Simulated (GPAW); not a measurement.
# KI (Fm-3m) in GPAW: further runs

Aim: see how the results for KI move with the level of theory and the settings. Levels: PBE, r2SCAN, LDA. Tasks: equation of state, dielectric tensor.

Program: GPAW 26.7.0. These are calculated values, not measurements. Logs are shortened: lines on timing, memory, paths and dates and some standing lists are left out, and cuts for length are marked. The log counts tension as positive stress, the text compression.

**The experiment to reproduce.**

From a printed reference work, monograph, for a bulk crystal of KI: band gap 6.32 eV; high-frequency dielectric constant 2.65.

How close the calculation comes is told below.

## 1. The crystal as given

Symmetry: Fm-3m, No. 225, cubic system. The conventional cell has a = 7.066 Å, b = 7.066 Å, c = 7.066 Å, α = 90.00°, β = 90.00°, γ = 90.00°. Around I (site symmetry m-3m) lie 6 K at 3.53 Å. K (site symmetry m-3m) has 6 I at 3.53 Å as nearest neighbours.

## 2. Equation of state, PBE

run.py reads:

```python
from ase.eos import EquationOfState
from ase.io import Trajectory, read
from ase.units import GPa
from gpaw import GPAW, PW, setup_paths

setup_paths.insert(0, '.')

atoms = read('KI.xyz')

traj = Trajectory('eos.traj', 'w')
volumes, energies = [], []
for x in [0.94, 0.96, 0.98, 1.0, 1.02, 1.04, 1.06]:
    a = atoms.copy()
    a.set_cell(atoms.cell * x**(1 / 3), scale_atoms=True)
    calc = GPAW(mode=PW(600),
                xc='PBE',
                kpts={'size': (5, 5, 5), 'gamma': True},
                occupations={'name': 'fermi-dirac', 'width': 0.05},
                setups={'I': 'jth', 'K': 'jth'},
                nbands=-8,
                convergence={'density': 1e-05, 'energy': 1e-05},
                maxiter=150,
                txt=f'eos-{x:.2f}.txt')
    a.calc = calc
    energies.append(a.get_potential_energy(force_consistent=True))
    volumes.append(a.get_volume())
    p = -a.get_stress()[:3].mean() / GPa
    calc.write(f'eos-{x:.2f}.gpw')
    traj.write(a)
    print(f'{x:.2f} {volumes[-1]:10.4f} A^3 {energies[-1]:14.6f} eV {p:9.3f} GPa', flush=True)

v0, e0, B = EquationOfState(volumes, energies, eos='birchmurnaghan').fit()
print(f'V0 = {v0:.4f} A^3, E0 = {e0:.6f} eV, B0 = {B / GPa:.2f} GPa')
```

KI.xyz reads:

```xyz
2
Lattice="0.0000000000 3.5327750000 3.5327750000 3.5327750000 0.0000000000 3.5327750000 3.5327750000 3.5327750000 0.0000000000" Properties=species:S:1:pos:R:3 pbc="T T T"
I      3.5327750000      3.5327750000      3.5327750000
K      0.0000000000      0.0000000000      0.0000000000
```

Potentials or basis: JTH PAW 2.0, PBE, pw.

Started as:

```bash
OMP_NUM_THREADS=1 python run.py
```

The program printed:

```text
__  _  _
 | _ |_)|_||  |
 |__||  | ||/\| - 26.7.0

Input parameters:
  mode=PW(ecut=600.0),
  convergence={'density': 1e-05, 'energy': 1e-05},
  kpts=MonkhorstPack(size=(5, 5, 5), gamma=True),
  maxiter=150,
  nbands=-8,
  occupations=Occupations(name='fermi-dirac', width=0.05),
  setups={'I': 'jth', 'K': 'jth'},
  xc=XC(name='PBE')

Diagonalizing LCAO Hamiltonian
Converting LCAO to pw mode

                  I

       K

Atoms  # Å, Bohr magnetons
|   | symbol |        x |        y |        z |    initial magnetic moments |
|---|--------|----------|----------|----------|-----------------------------|
| 0 |      I | 3.460657 | 3.460657 | 3.460657 | ( 0.0000,  0.0000,  0.0000) |
| 1 |      K | 0.000000 | 0.000000 | 0.000000 | ( 0.0000,  0.0000,  0.0000) |

Unit cell  # Å
| periodic |        x |        y |        z |  lengths |    angles |
|----------|----------|----------|----------|----------|-----------|
|      yes | 0.000000 | 3.460657 | 3.460657 | 4.894109 | 60.000000 |
|      yes | 3.460657 | 0.000000 | 3.460657 | 4.894109 | 60.000000 |
|      yes | 3.460657 | 3.460657 | 0.000000 | 4.894109 | 60.000000 |

Number of symmetries: 48
Symmetry operations  # r_c * U_cc + t_c -> r_c
|    | kind |            matrix            |
|----|------|------------------------------|
|  0 |  σ   |  1, 0, 0,  1, 0,-1,  1,-1, 0 |
|  1 |  C2  |  1, 0, 0,  1,-1, 0,  1, 0,-1 |
|  2 |  E   |  1, 0, 0,  0, 1, 0,  0, 0, 1 |
|  3 |  σ   |  1, 0, 0,  0, 0, 1,  0, 1, 0 |
|  4 |  C4  |  1, 0,-1,  1, 0, 0,  1,-1, 0 |
|  5 |  S6  |  1, 0,-1,  1,-1, 0,  1, 0, 0 |
|  6 |  σ   |  1, 0,-1,  0, 1,-1,  0, 0,-1 |
|  7 |  C3  |  1, 0,-1,  0, 0,-1,  0, 1,-1 |
|  8 |  S6  |  1,-1, 0,  1, 0, 0,  1, 0,-1 |
|  9 |  C4  |  1,-1, 0,  1, 0,-1,  1, 0, 0 |
| 10 |  C3  |  1,-1, 0,  0,-1, 1,  0,-1, 0 |
| 11 |  σ   |  1,-1, 0,  0,-1, 0,  0,-1, 1 |
| 12 |  σ   |  0, 1, 0,  1, 0, 0,  0, 0, 1 |
| 13 |  C4  |  0, 1, 0,  0, 1,-1, -1, 1, 0 |
| 14 |  C3  |  0, 1, 0,  0, 0, 1,  1, 0, 0 |
| 15 |  S6  |  0, 1, 0, -1, 1, 0,  0, 1,-1 |
| 16 |  C2  |  0, 1,-1,  1, 0,-1,  0, 0,-1 |
| 17 |  σ   |  0, 1,-1,  0, 1, 0, -1, 1, 0 |
| 18 |  S4  |  0, 1,-1,  0, 0,-1,  1, 0,-1 |
| 19 |  C4  |  0, 1,-1, -1, 1, 0,  0, 1, 0 |
| 20 |  C3  |  0, 0, 1,  1, 0, 0,  0, 1, 0 |
| 21 |  σ   |  0, 0, 1,  0, 1, 0,  1, 0, 0 |
| 22 |  S6  |  0, 0, 1,  0,-1, 1, -1, 0, 1 |
| 23 |  C4  |  0, 0, 1, -1, 0, 1,  0,-1, 1 |
| 24 |  S4  |  0, 0,-1,  1, 0,-1,  0, 1,-1 |
| 25 |  C3  |  0, 0,-1,  0, 1,-1,  1, 0,-1 |
| 26 |  C2  |  0, 0,-1,  0,-1, 0, -1, 0, 0 |
| 27 |  S6  |  0, 0,-1, -1, 0, 0,  0,-1, 0 |
| 28 |  S4  |  0,-1, 1,  1,-1, 0,  0,-1, 0 |
| 29 |  C4  |  0,-1, 1,  0, 0, 1, -1, 0, 1 |
| 30 |  C2  |  0,-1, 1,  0,-1, 0,  1,-1, 0 |
| 31 |  σ   |  0,-1, 1, -1, 0, 1,  0, 0, 1 |
| 32 |  C3  |  0,-1, 0,  1,-1, 0,  0,-1, 1 |
| 33 |  S6  |  0,-1, 0,  0, 0,-1, -1, 0, 0 |
| 34 |  S4  |  0,-1, 0,  0,-1, 1,  1,-1, 0 |
| 35 |  C2  |  0,-1, 0, -1, 0, 0,  0, 0,-1 |
| 36 |  C2  | -1, 1, 0,  0, 1, 0,  0, 1,-1 |
| 37 |  S6  | -1, 1, 0,  0, 1,-1,  0, 1, 0 |
| 38 |  S4  | -1, 1, 0, -1, 0, 1, -1, 0, 0 |
| 39 |  C3  | -1, 1, 0, -1, 0, 0, -1, 0, 1 |
| 40 |  S6  | -1, 0, 1,  0, 0, 1,  0,-1, 1 |
| 41 |  C2  | -1, 0, 1,  0,-1, 1,  0, 0, 1 |
| 42 |  C3  | -1, 0, 1, -1, 1, 0, -1, 0, 0 |
| 43 |  S4  | -1, 0, 1, -1, 0, 0, -1, 1, 0 |
| 44 |  C2  | -1, 0, 0,  0, 0,-1,  0,-1, 0 |
| 45 |  i   | -1, 0, 0,  0,-1, 0,  0, 0,-1 |
| 46 |  σ   | -1, 0, 0, -1, 1, 0, -1, 0, 1 |
| 47 |  C2  | -1, 0, 0, -1, 0, 1, -1, 1, 0 |

BZ-sampling:
  Number of BZ points: 125
  Number of IBZ points: 10

  Monkhorst-Pack size: [5, 5, 5]
  Monkhorst-Pack shift: [0, 0, 0]

K-points  # in reciprocal-cell coordinates
|   |                                coordinates |     weight |
|---|--------------------------------------------|------------|
| 0 | (  0.00000000,   0.00000000,   0.00000000) | 0.00800000 |
| 1 | (  0.20000000,   0.20000000,   0.00000000) | 0.04800000 |
| 2 | (  0.20000000,   0.20000000,   0.20000000) | 0.06400000 |
| 3 | (  0.40000000,   0.20000000,  -0.20000000) | 0.19200000 |
| 4 | (  0.40000000,   0.20000000,   0.20000000) | 0.09600000 |
| 5 | (  0.40000000,   0.40000000,  -0.40000000) | 0.19200000 |
| 6 | (  0.40000000,   0.40000000,  -0.20000000) | 0.09600000 |
| 7 | (  0.40000000,   0.40000000,   0.00000000) | 0.04800000 |
| 8 | (  0.40000000,   0.40000000,   0.20000000) | 0.19200000 |
| 9 | (  0.40000000,   0.40000000,   0.40000000) | 0.06400000 |

Plane wave coefficients: 2790
Cutoff: 600.0 eV

Spin-components: 1 (collinear spins)
Bands:           16
Projectors:      9
Spin-degeneracy: 2
Datatype:        complex128

Parallelization:
  kpt:    1
  domain: 1
  band:   1

Density:
  Valence electrons: 16.0
  Components: 1
  Grid points: [28 28 28]
  Charge: 0.0  # |e|

Potential:
  Grid points: [28 28 28]

species:
  I:
    name:    Iodine
    Z:       53.0
    valence: 7
    core:    46
    charge:  0.0  # [|e|]
    compensation charges:
      type: sinc
      rc: 1.12  # [Å]
      lmax: 2
    cutoffs:
      filter: 1.22  # [Å]
      core: 2.96  # [Å]
    projectors
    | kind |    occ | energy [eV] | rcut [Å] |
    |------|--------|-------------|----------|
    |   5s |  2.000 |     -17.407 |    1.217 |
    |    s |        |      40.817 |    1.217 |
    |   5p |  5.000 |      -7.086 |    1.217 |
    |    p |        |      47.620 |    1.217 |

    Using partial waves for I as LCAO basis

  K:
    name:    Potassium
    Z:       19.0
    valence: 9
    core:    10
    charge:  0.0  # [|e|]
    compensation charges:
      type: sinc
      rc: 1.06  # [Å]
      lmax: 2
    cutoffs:
      filter: 1.12  # [Å]
      core: 1.27  # [Å]
    projectors
    | kind |    occ | energy [eV] | rcut [Å] |
    |------|--------|-------------|----------|
    |   3s |  2.000 |     -35.343 |    1.116 |
    |   4s |  1.000 |      -2.319 |    1.116 |
    |   3p |  6.000 |     -18.814 |    1.116 |
    |   4p |  0.000 |      -0.805 |    1.116 |
    |    d |        |       0.000 |    1.116 |

    Using partial waves for K as LCAO basis

Reference energy: -210030.639972  # eV

eigensolver:
  PPCG
  Converge bands: occupied
  niter=2

density mixing:
  MSR1-Mixer
  Pratt-step length: 0.05
  Maximum mixing coefficient: 0.75
  Old densities: 10
  SVD Regularization: 0.005
  Good broyden scale: 1.0
  Trust region scale: 1.0
  Backstep threshold: 4.0
  History deletion threshold: 6.0
  Fourier metric: weight=20.0, sigma=0.015

occupation numbers:
  Fermi-Dirac:
    width: 0.0500  # eV

poisson solver:
  ecut: 4800.0  # eV

xc functional:
  name: PBE with 2 nearest neighbor stencil

convergence criteria:
- Maximum integral of absolute [dens]ity change: 1e-05 electrons / valence electron
- Maximum [total energy] change in last 3 cyles: 1e-05 eV / valence electron
- Maximum integral of absolute [eigenst]ate change: 4e-08 eV^2 / valence electron
maximum number of iterations: 150

SCF iterations
|iter     | |      energy | eigst |  dens |
|---------|-|-------------|-------|-------|
|iter:   1| |  -29.616193 | +0.51 |       |
|iter:   2| |  -26.114930 | -0.53 | -0.26 |
|iter:   3| |   -5.575180 | +0.46 | -0.30 |
|iter:   4| |   -5.457148 | -1.13 | -1.11 |
|iter:   5| |   -5.441925 | -1.56 | -1.37 |
|iter:   6| |   -5.437814 | -2.75 | -2.17 |
|iter:   7| |   -5.438255 | -3.87 | -2.66 |
|iter:   8| |   -5.438273 | -4.67 | -3.16 |
|iter:   9| |   -5.438274c| -5.97 | -3.81 |
|iter:  10| |   -5.438274c| -7.34 | -4.27 |
|iter:  11| |   -5.438274c| -7.77c| -5.01c|

Converged in 11 steps
Energy contributions relative to reference atoms: (reference = -210030.639972)

Energy contributions:
  Kinetic:          10.571478
  Coulomb:          -9.843067
  Zero:             -0.001585
  External:          0.000000
  Xc:               -6.165100
  Entropy:          -0.000000
  Spinorbit:         0.000000
  ----------------------------
  Free energy:      -5.438274
  Extrapolated:     -5.438274

dipole moment: (-29.632448, -29.632448, -29.632448)  # |e|*Ang

Fermi level: 1.378
Eigenvalues  # (at kpt = [0.000, 0.000, 0.000])
| band index |      eig [eV] | occ [0-2] |
|------------|---------------|-----------|
|          0 |       -28.414 |     2.000 |
|          1 |       -11.912 |     2.000 |
|          2 |       -11.912 |     2.000 |
|          3 |       -11.912 |     2.000 |
|          4 |       -10.611 |     2.000 |
|          5 |        -0.011 |     2.000 |
[... 8 lines left out ...]
|         14 |         9.965 |     0.000 |
|         15 |        13.345 |     0.000 |

Gap: 4.112 eV
Transition (v -> c):
  (s=0, k=0, n=7, [0.00, 0.00, 0.00]) -> (s=0, k=0, n=8, [0.00, 0.00, 0.00])
No difference between direct/indirect transitions

Stress tensor  # eV/Ang^3
|         x |         y |         z |
|-----------|-----------|-----------|
| -0.009957 |  0.000000 |  0.000000 |
|  0.000000 | -0.009957 |  0.000000 |
|  0.000000 |  0.000000 | -0.009957 |

# Writing to eos-0.94.gpw (mode='')
```

Run time: 61 s. Hardware: 1 thread of Intel Xeon Platinum 8488C (Sapphire Rapids), shared host; peak memory 0.34 GiB.

What came out:

- Equilibrium volume: 46.45 Å³/atom
- Bulk modulus: 10.4 GPa
- Pressure derivative of the bulk modulus: 4.9 (rough: it moves with the points fitted)

Energy against volume, from the lowest point:
```
volume (Å³/atom)  energy (meV/atom)
          41.445              21.99
          42.327              14.25
          43.209               8.48
          44.091               4.34
          44.973               1.51
          45.854               0.23
          46.736               0.00
```

Caveat: the program truncates these outside data sets. PBE usually gives volumes a little too large and moduli too small.

## 3. Equation of state, r2SCAN

run.py, as its differences from that of step 2:

```diff
@@ -1,9 +1,14 @@
+from ase import Atoms
 from ase.eos import EquationOfState
-from ase.io import Trajectory, read
+from ase.io import Trajectory
 from ase.units import GPa
-from gpaw import GPAW, PW, setup_paths
+from gpaw import GPAW, PW
 
-setup_paths.insert(0, '.')
-
-atoms = read('KI.xyz')
+atoms = Atoms(['I', 'K'],
+              cell=[[0.0, 3.532775, 3.532775],
+                    [3.532775, 0.0, 3.532775],
+                    [3.532775, 3.532775, 0.0]],
+              scaled_positions=[[0.5, 0.5, 0.5],
+                                [0.0, 0.0, 0.0]],
+              pbc=True)
 
@@ -15,7 +20,6 @@
     calc = GPAW(mode=PW(600),
-                xc='PBE',
-                kpts={'size': (5, 5, 5), 'gamma': True},
+                xc='MGGA_X_R2SCAN+MGGA_C_R2SCAN',
+                kpts={'size': (7, 7, 7), 'gamma': True},
                 occupations={'name': 'fermi-dirac', 'width': 0.05},
-                setups={'I': 'jth', 'K': 'jth'},
-                nbands=-8,
+                nbands=16,
                 convergence={'density': 1e-05, 'energy': 1e-05},
```

Potentials or basis: GPAW PAW data sets (gpaw-data 1.2.1), pw.

Started as:

```bash
OMP_NUM_THREADS=1 python run.py
```

The program printed:

```text
__  _  _
 | _ |_)|_||  |
 |__||  | ||/\| - 26.7.0

Input parameters:
  mode=PW(ecut=600.0),
  convergence={'density': 1e-05, 'energy': 1e-05},
  kpts=MonkhorstPack(size=(7, 7, 7), gamma=True),
  maxiter=150,
  nbands=16,
  occupations=Occupations(name='fermi-dirac', width=0.05),
  xc=XC(name='MGGA_X_R2SCAN+MGGA_C_R2SCAN')

Diagonalizing LCAO Hamiltonian
Converting LCAO to pw mode

                  I

       K

Atoms  # Å, Bohr magnetons
|   | symbol |        x |        y |        z |    initial magnetic moments |
|---|--------|----------|----------|----------|-----------------------------|
| 0 |      I | 3.485029 | 3.485029 | 3.485029 | ( 0.0000,  0.0000,  0.0000) |
| 1 |      K | 0.000000 | 0.000000 | 0.000000 | ( 0.0000,  0.0000,  0.0000) |

Unit cell  # Å
| periodic |        x |        y |        z |  lengths |    angles |
|----------|----------|----------|----------|----------|-----------|
|      yes | 0.000000 | 3.485029 | 3.485029 | 4.928575 | 60.000000 |
|      yes | 3.485029 | 0.000000 | 3.485029 | 4.928575 | 60.000000 |
|      yes | 3.485029 | 3.485029 | 0.000000 | 4.928575 | 60.000000 |

Number of symmetries: 48
Symmetry operations  # r_c * U_cc + t_c -> r_c
|    | kind |            matrix            |
|----|------|------------------------------|
|  0 |  σ   |  1, 0, 0,  1, 0,-1,  1,-1, 0 |
|  1 |  C2  |  1, 0, 0,  1,-1, 0,  1, 0,-1 |
|  2 |  E   |  1, 0, 0,  0, 1, 0,  0, 0, 1 |
|  3 |  σ   |  1, 0, 0,  0, 0, 1,  0, 1, 0 |
|  4 |  C4  |  1, 0,-1,  1, 0, 0,  1,-1, 0 |
|  5 |  S6  |  1, 0,-1,  1,-1, 0,  1, 0, 0 |
[... 162 lines left out ...]
  ecut: 4800.0  # eV

xc functional:
  name: MGGA_X_R2SCAN+MGGA_C_R2SCAN with 2 nearest neighbor stencil

convergence criteria:
- Maximum integral of absolute [dens]ity change: 1e-05 electrons / valence electron
- Maximum [total energy] change in last 3 cyles: 1e-05 eV / valence electron
- Maximum integral of absolute [eigenst]ate change: 4e-08 eV^2 / valence electron
maximum number of iterations: 150

SCF iterations
|iter     | |      energy | eigst |  dens |
|---------|-|-------------|-------|-------|
|iter:   1| |  -30.383755 | -0.07 |       |
|iter:   2| |  -26.373359 | -1.45 | -1.41 |
|iter:   3| |  -26.340404 | -2.14 | -1.35 |
|iter:   4| |  -26.361756 | -2.69 | -1.59 |
|iter:   5| |  -26.338447 | -2.84 | -1.62 |
|iter:   6| |  -26.337202 | -4.08 | -2.19 |
|iter:   7| |  -26.336872 | -4.51 | -2.42 |
|iter:   8| |  -26.336864 | -6.13 | -3.03 |
|iter:   9| |  -26.336857c| -6.10 | -3.29 |
|iter:  10| |  -26.336857c| -7.83c| -4.47 |
|iter:  11| |  -26.336857c| -8.44c| -5.15c|

Converged in 11 steps
Energy contributions relative to reference atoms: (reference = -209923.048885)

Energy contributions:
  Kinetic:          -5.548892
  Coulomb:           6.487761
  Zero:             -1.062794
  External:          0.000000
  Xc:              -26.212931
  Entropy:          -0.000000
  Spinorbit:         0.000000
  ----------------------------
  Free energy:     -26.336857
  Extrapolated:    -26.336857

dipole moment: (-25.427083, -25.427083, -25.427083)  # |e|*Ang

Fermi level: 1.639
Eigenvalues  # (at kpt = [0.000, 0.000, 0.000])
| band index |      eig [eV] | occ [0-2] |
|------------|---------------|-----------|
|          0 |       -29.141 |     2.000 |
|          1 |       -11.889 |     2.000 |
|          2 |       -11.889 |     2.000 |
|          3 |       -11.889 |     2.000 |
|          4 |       -10.461 |     2.000 |
|          5 |         0.385 |     2.000 |
[... 8 lines left out ...]
|         14 |        10.787 |     0.000 |
|         15 |        14.484 |     0.000 |

Gap: 4.729 eV
Transition (v -> c):
  (s=0, k=0, n=7, [0.00, 0.00, 0.00]) -> (s=0, k=0, n=8, [0.00, 0.00, 0.00])
No difference between direct/indirect transitions

Stress tensor  # eV/Ang^3
|         x |         y |         z |
|-----------|-----------|-----------|
| -0.004475 | -0.000000 | -0.000000 |
| -0.000000 | -0.004475 |  0.000000 |
| -0.000000 |  0.000000 | -0.004475 |

# Writing to eos-0.96.gpw (mode='')
```

It took 8.8 min on 1 thread of Arm Neoverse V1, shared host; peak memory 0.74 GiB.

What came out:

```yaml
Equilibrium_volume: "44.56 Å³/atom (rough: see the caveat)"
Bulk_modulus: 12.3 GPa (rough)
```

Energy against volume, from the lowest point:
| volume (Å³/atom) | energy (meV/atom) |
| --- | --- |
| 41.445 | 9.58 |
| 42.327 | 4.63 |
| 43.209 | 1.55 |
| 44.091 | 0.06 |
| 44.973 | 0.00 |
| 45.854 | 1.22 |
| 46.736 | 3.58 |

Caveat: the PAW data sets were made with another functional, which shifts forces and pressure a little.

[end of part 1 of 2]
